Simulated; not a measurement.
Li6CuF8 — field gradients at the nuclei

The cell is a Materials Project structure (computed, not necessarily an observed phase), taken as it stands.

```xyz
15
Lattice="0.0000 4.1483 4.1483 4.1483 0.0000 4.1483 4.1483 4.1483 0.0000" Properties=species:S:1:pos:R:3 pbc="T T T"
Li    0.0000    2.0742    2.0742
Li    2.0742    0.0000    2.0742
Li    2.0742    2.0742    4.1483
Li    2.0742    2.0742    0.0000
Li    2.0742    4.1483    2.0742
Li    4.1483    2.0742    2.0742
Cu    0.0000    0.0000    0.0000
F     2.0742    2.0742    2.0742
F     2.0159    4.1483    4.1483
F     4.1483    4.1483    6.2808
F     4.1483    2.0159    4.1483
F     4.1483    6.2808    4.1483
F     4.1483    4.1483    2.0159
F     6.2808    4.1483    4.1483
F     6.2225    6.2225    6.2225
```

Sites (sets of like atoms) are named by element and the number of their first atom in this list.

Computed with an electronic-structure code: DFT, PBE+U (U = 4.0 eV on Cu d), plane waves and PAW (field gradients read without the response of the frozen cores, which leaves them typically 4 to 6 % off), scalar-relativistic, collinear spin, 420 eV cutoff, Γ-centred 7×7×7 k-points, Fermi–Dirac smearing 0.05 eV. Start moments as typed (μB): 1 on each Cu, none on the rest.

V_zz is the principal component of the electric field gradient with the largest magnitude, η = (V_xx − V_yy)/V_zz and C_Q = eQV_zz/h.

⁶Li: I = 1, Q = -0.8080 mb; 63Cu: I = 3/2, Q = -220.0 mb. Nuclear quadrupole moments: year-2017 set (Pyykkö).

Task: Give the quadrupolar parameters of the distinct sites.

Result: 

| site | atoms (order as listed) | first shell | V_zz (10²¹ V/m²) | η | C_Q (MHz) |
| --- | --- | --- | --- | --- | --- |
| Li1 | 1, 6 | 6 F at 2.07 Å | -0.042 | 0.72 | 0.001 |
| Li2 | 2, 3, 4, 5 | 6 F at 2.07 Å | 0.051 | 0.59 | -0.001 |
| Cu | 7 | 6 F at 2.02 Å | 32.2 | 0.00 | -171 |
| F8 | 8, 15 | 6 Li at 2.07 Å | -0.14 | 0.00 | – |
| F9 | 9, 14 | 1 Cu at 2.02 Å, 4 Li at 2.07 Å | 6.10 | 0.00 | – |
| F10 | 10, 11, 12, 13 | 1 Cu at 2.02 Å, 4 Li at 2.07 Å | 2.50 | 0.13 | – |

F has no stable isotope with a ground-state quadrupole moment in the table, so no C_Q is given.

The largest force is 0.8 eV/Å, so the atoms aren't at the calculated equilibrium and relaxing them would move these values. The electronic state that the run reached has lower symmetry than the atoms (orbital or charge order), so like atoms can differ and cubic sites can carry a gradient. All moments are parallel here, as the start or the cell imposes; many such compounds order antiparallel, where fields and spin densities carried over to other atoms largely cancel. The magnetic order is the one that the run reached from its start moments, not necessarily the measured one.

Cost: the run behind this (15 atoms in its input) needed 4.5 min of wall time on one thread of Intel Xeon Platinum 8488C (Sapphire Rapids), with a peak memory of 2 GiB. Launch command: `dft run input.yaml --threads 1 --pin off --max-ram 3072MiB --backend cpu --events-out ev --progress --plain --runs-dir out`. The host was shared, and the program was a development build.
